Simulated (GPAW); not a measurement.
# SiO2 (R32) in GPAW: optical spectrum with LDA

Aim: the optical spectrum of SiO2 with LDA.

All numbers are computed with GPAW 26.7.0; they aren't measurements. Logs are shortened: lines on timing, memory, paths and dates and some standing lists are left out, and cuts for length are marked. The log counts tension as positive stress, the text compression.

## 1. Starting point

It takes space group R32 (No. 155, trigonal). Conventional cell: a = 7.951 Å, b = 7.951 Å, c = 7.850 Å, α = 90.00°, β = 90.00°, γ = 120.00°. Si (site symmetry 2) is surrounded by 4 O at 1.61 to 1.62 Å. O (site symmetry 2) is surrounded by 2 Si at 1.61 Å. O (site symmetry 2) is surrounded by 2 Si at 1.62 Å.

The cell comes from a database or a generator and needn't be the stable form of this composition.

## 2. Optical spectrum, LDA

run.py reads:

```python
from ase.dft.bandgap import bandgap
from ase.io import write
from ase.spacegroup import crystal
from gpaw import GPAW, PW
from gpaw.response.df import DielectricFunction

# Si 9e
# O 9d
# O 9e
atoms = crystal(['Si', 'O', 'O'],
                basis=[[0.78432908, 0.78432908, 0.5],
                       [0.0001850017, 0.3333333333, 0.3333333333],
                       [0.19051177, 0.19051177, 0.5]],
                spacegroup=155, setting=1,  # R32
                cellpar=[7.95114419, 7.95114419, 7.84962774, 90.0, 90.0, 120.0],
                primitive_cell=True)

calc = GPAW(mode=PW(600),
            xc='LDA',
            kpts={'size': (4, 4, 4), 'gamma': True},
            occupations={'name': 'fermi-dirac', 'width': 0.001},
            nbands=43,
            convergence={'density': 1e-06},
            maxiter=150,
            txt='gpaw.txt')
atoms.calc = calc
energy = atoms.get_potential_energy()
calc.write('gs.gpw')
write('result.traj', atoms)
print(f'Energy: {energy:.6f} eV')
print('Fermi level:', round(calc.get_fermi_level(), 4), 'eV')
print(f'Gap: {bandgap(calc)[0]:.4f} eV, direct: {bandgap(calc, direct=True)[0]:.4f} eV')

dense = calc.fixed_density(kpts={'size': (5, 5, 5), 'gamma': True},
                           nbands=102, convergence={'bands': 96, 'eigenstates': 1e-7},
                           update_fermi_level=True, txt='dense.txt')
dense.write('dense.gpw', mode='all')

df = DielectricFunction('dense.gpw', frequencies={'type': 'nonlinear', 'domega0': 0.05, 'omega2': 10},
                        eta=0.1, ecut=60, nbands=96, intraband=False, txt='df.txt')
for direction in ['x', 'z']:
    df.get_dielectric_function(xc='LR0.2', direction=direction, filename=f'df_{direction}.csv')
    e0, e = df.get_macroscopic_dielectric_constant(xc='LR0.2', direction=direction)
    print(f'{direction}: static eps {e0:.4f} without, {e:.4f} with local fields')
```

Potentials or basis: the program's PAW data sets (release 1.2.1) made for this functional, pw.

Started as:

```
$ OMP_NUM_THREADS=1 python run.py
```

gpaw.txt:

```text
__  _  _
 | _ |_)|_||  |
 |__||  | ||/\| - 26.7.0

Input parameters:
  mode=PW(ecut=600.0),
  convergence={'density': 1e-06},
  kpts=MonkhorstPack(size=(4, 4, 4), gamma=True),
  maxiter=150,
  nbands=43,
  occupations=Occupations(name='fermi-dirac', width=0.001),
  xc=XC(name='LDA')

Diagonalizing LCAO Hamiltonian
Converting LCAO to pw mode

           Si  O
        O       Si
         Si  O
                   O
        O

Atoms  # Å, Bohr magnetons
|   | symbol |         x |         y |        z |    initial magnetic moments |
|---|--------|-----------|-----------|----------|-----------------------------|
| 0 |     Si | -0.857415 | -1.485087 | 3.924814 | ( 0.0000,  0.0000,  0.0000) |
| 1 |      O | -1.325926 | -2.294024 | 2.616543 | ( 0.0000,  0.0000,  0.0000) |
| 2 |      O | -1.514787 |  0.000000 | 3.924814 | ( 0.0000,  0.0000,  0.0000) |
| 3 |      O |  2.649646 | -0.001274 | 2.616543 | ( 0.0000,  0.0000,  0.0000) |
| 4 |      O |  0.757393 | -1.311844 | 3.924814 | ( 0.0000,  0.0000,  0.0000) |
| 5 |     Si |  1.714831 |  0.000000 | 3.924814 | ( 0.0000,  0.0000,  0.0000) |
| 6 |     Si | -0.857415 |  1.485087 | 3.924814 | ( 0.0000,  0.0000,  0.0000) |
| 7 |      O | -1.323720 |  2.295298 | 2.616543 | ( 0.0000,  0.0000,  0.0000) |
| 8 |      O |  0.757393 |  1.311844 | 3.924814 | ( 0.0000,  0.0000,  0.0000) |

Unit cell  # Å
| periodic |         x |         y |        z |  lengths |    angles |
|----------|-----------|-----------|----------|----------|-----------|
|      yes |  3.975572 |  2.295298 | 2.616543 | 5.283925 | 97.595668 |
|      yes | -3.975572 |  2.295298 | 2.616543 | 5.283925 | 97.595668 |
|      yes | -0.000000 | -4.590595 | 2.616543 | 5.283925 | 97.595668 |

Number of symmetries: 6
Symmetry operations  # r_c * U_cc + t_c -> r_c
|   | kind |            matrix            |
|---|------|------------------------------|
| 0 |  E   |  1, 0, 0,  0, 1, 0,  0, 0, 1 |
| 1 |  C3  |  0, 1, 0,  0, 0, 1,  1, 0, 0 |
| 2 |  C3  |  0, 0, 1,  1, 0, 0,  0, 1, 0 |
| 3 |  C2  |  0, 0,-1,  0,-1, 0, -1, 0, 0 |
| 4 |  C2  |  0,-1, 0, -1, 0, 0,  0, 0,-1 |
| 5 |  C2  | -1, 0, 0,  0, 0,-1,  0,-1, 0 |

BZ-sampling:
  Number of BZ points: 64
  Number of IBZ points: 13

  Monkhorst-Pack size: [4, 4, 4]
  Monkhorst-Pack shift: [0.125, 0.125, 0.125]

K-points  # in reciprocal-cell coordinates
|     |                                coordinates |     weight |
|-----|--------------------------------------------|------------|
|   0 | (  0.00000000,   0.00000000,   0.00000000) | 0.01562500 |
|   1 | (  0.25000000,   0.00000000,  -0.25000000) | 0.09375000 |
|   2 | (  0.25000000,   0.00000000,   0.00000000) | 0.09375000 |
|   3 | (  0.25000000,   0.25000000,  -0.25000000) | 0.09375000 |
|   4 | (  0.25000000,   0.25000000,   0.00000000) | 0.09375000 |
|   5 | (  0.25000000,   0.25000000,   0.25000000) | 0.03125000 |
|   6 | (  0.50000000,   0.00000000,   0.00000000) | 0.04687500 |
|   7 | (  0.50000000,   0.25000000,  -0.25000000) | 0.09375000 |
|   8 | (  0.50000000,   0.25000000,   0.00000000) | 0.18750000 |
|   9 | (  0.50000000,   0.25000000,   0.25000000) | 0.09375000 |
| ... |                                            |            |
|  12 | (  0.50000000,   0.50000000,   0.50000000) | 0.01562500 |

Plane wave coefficients: 4802
Cutoff: 600.0 eV

Spin-components: 1 (collinear spins)
Bands:           43
Projectors:      45
Spin-degeneracy: 2
Datatype:        complex128

Parallelization:
  kpt:    1
  domain: 1
  band:   1

Density:
  Valence electrons: 48.0
  Components: 1
  Grid points: [30 30 30]
  Charge: 0.0  # |e|

Potential:
  Grid points: [30 30 30]

species:
  Si:
    name:    Silicon
    Z:       14.0
    valence: 4
    core:    10
    charge:  0.0  # [|e|]
    compensation charges:
      type: gauss
      rc: 0.33  # [Å]
      lmax: 2
    cutoffs:
      filter: 1.86  # [Å]
      core: 2.06  # [Å]
    projectors
    | kind |    occ | energy [eV] | rcut [Å] |
    |------|--------|-------------|----------|
    |   3s |  2.000 |     -10.878 |    1.058 |
    |   3p |  2.000 |      -4.162 |    1.058 |
    |    s |        |      16.334 |    1.058 |
    |    p |        |      23.049 |    1.058 |
    |    d |        |       0.000 |    1.058 |

    Using partial waves for Si as LCAO basis

  O:
    name:    Oxygen
    Z:       8.0
    valence: 6
    core:    2
    charge:  0.0  # [|e|]
    compensation charges:
      type: gauss
      rc: 0.21  # [Å]
      lmax: 2
    cutoffs:
      filter: 1.17  # [Å]
      core: 0.83  # [Å]
    projectors
    | kind |    occ | energy [eV] | rcut [Å] |
    |------|--------|-------------|----------|
    |   2s |  2.000 |     -23.752 |    0.688 |
    |   2p |  4.000 |      -9.195 |    0.598 |
    |    s |        |       3.459 |    0.688 |
    |    p |        |      18.016 |    0.598 |
    |    d |        |       0.000 |    0.619 |

    Using partial waves for O as LCAO basis

Reference energy: -35743.587959  # eV

eigensolver:
  PPCG
  Converge bands: occupied
  niter=2

density mixing:
  MSR1-Mixer
  Pratt-step length: 0.05
  Maximum mixing coefficient: 0.75
  Old densities: 10
  SVD Regularization: 0.005
  Good broyden scale: 1.0
  Trust region scale: 1.0
  Backstep threshold: 4.0
  History deletion threshold: 6.0
  Fourier metric: weight=20.0, sigma=0.015

occupation numbers:
  Fermi-Dirac:
    width: 0.0010  # eV

poisson solver:
  ecut: 4800.0  # eV

xc functional:
  name: None

convergence criteria:
- Maximum integral of absolute [dens]ity change: 1e-06 electrons / valence electron
- Maximum [total energy] change in last 3 cyles: 0.0005 eV / valence electron
- Maximum integral of absolute [eigenst]ate change: 4e-08 eV^2 / valence electron
maximum number of iterations: 150

SCF iterations
|iter     | |      energy | eigst |  dens |
|---------|-|-------------|-------|-------|
|iter:   1| |  -86.238704 | +0.49 |       |
|iter:   2| |  -84.379316 | -1.46 | -0.69 |
|iter:   3| |  -77.756300 | -0.76 | -0.74 |
|iter:   4| |  -77.762700 | -2.62 | -1.39 |
|iter:   5| |  -77.773416c| -3.08 | -1.70 |
|iter:   6| |  -77.770086c| -3.83 | -2.29 |
|iter:   7| |  -77.770183c| -5.60 | -2.99 |
|iter:   8| |  -77.770201c| -6.67 | -3.39 |
|iter:   9| |  -77.770201c| -8.18c| -4.33 |
|iter:  10| |  -77.770202c| -8.39c| -4.99 |
|iter:  11| |  -77.770202c| -9.34c| -5.86 |
|iter:  12| |  -77.770202c|-10.05c| -6.40c|

Converged in 12 steps
Energy contributions relative to reference atoms: (reference = -35743.587959)

Energy contributions:
  Kinetic:          84.927668
  Coulomb:         -78.593991
  Zero:              0.714803
  External:          0.000000
  Xc:              -84.818682
  Entropy:          -0.000000
  Spinorbit:         0.000000
  ----------------------------
  Free energy:     -77.770202
  Extrapolated:    -77.770202

dipole moment: (22.165501, 12.797258, -7.294178)  # |e|*Ang

Fermi level: 0.430
Eigenvalues  # (at kpt = [0.000, 0.000, 0.000])
| band index |      eig [eV] | occ [0-2] |
|------------|---------------|-----------|
|          0 |       -20.009 |     2.000 |
|        ... |               |           |
|         16 |        -2.666 |     2.000 |
|         17 |        -2.666 |     2.000 |
|         18 |        -2.603 |     2.000 |
|         19 |        -1.718 |     2.000 |
|         20 |        -1.718 |     2.000 |
|         21 |        -1.249 |     2.000 |
|         22 |        -1.249 |     2.000 |
|         23 |        -0.901 |     2.000 |
|         24 |         4.689 |     0.000 |
|         25 |         8.160 |     0.000 |
|         26 |         8.250 |     0.000 |
|         27 |         8.431 |     0.000 |
|         28 |         8.431 |     0.000 |
|         29 |         9.163 |     0.000 |
|         30 |         9.163 |     0.000 |
|         31 |        10.023 |     0.000 |
|        ... |               |           |
|         42 |        14.574 |     0.000 |

Gap: 5.590 eV
Transition (v -> c):
  (s=0, k=0, n=23, [0.00, 0.00, 0.00]) -> (s=0, k=0, n=24, [0.00, 0.00, 0.00])
No difference between direct/indirect transitions
# Writing to gs.gpw (mode='')
```

Wall time 8.2 min (1 thread of Arm Neoverse V1, shared host); peak memory 0.85 GiB.

Results:

```yaml
Free_energy: -77.7702 eV
Band_gap_on_the_k_mesh: 5.59 eV, direct
```

Dielectric function (mean over the directions given):
```
energy (eV)  real part  imaginary part
       0.25       2.07            0.00
       0.88       2.08            0.00
       1.54       2.09            0.00
       2.18       2.10            0.00
       2.79       2.13            0.00
       3.43       2.16            0.01
       4.16       2.21            0.01
       4.79       2.27            0.01
       5.38       2.35            0.02
       6.07       2.48            0.03
       6.63       2.64            0.07
       7.29       2.91            0.21
       8.07       3.04            0.69
       8.71       3.12            1.02
       9.27       2.94            1.25
       9.96       2.66            1.78
      10.57       2.18            2.16
      11.20       1.61            1.92
      11.96       1.57            1.65
      12.53       1.57            1.50
      13.24       1.59            1.76
      13.85       1.17            1.82
      14.48       0.93            1.57
      15.13       1.04            1.39
      15.94       0.80            1.42
      16.64       0.62            1.33
      17.36       0.59            1.10
      18.12       0.62            0.95
      18.90       0.63            0.82
      19.87       0.70            0.81
```

Caveat: the long-wavelength limit can be off by a per cent or two; spectra need much finer meshes, so this one isn't converged; independent-particle spectra lack excitons; an odd mesh through Γ misses points on the zone boundary, where band edges often lie.
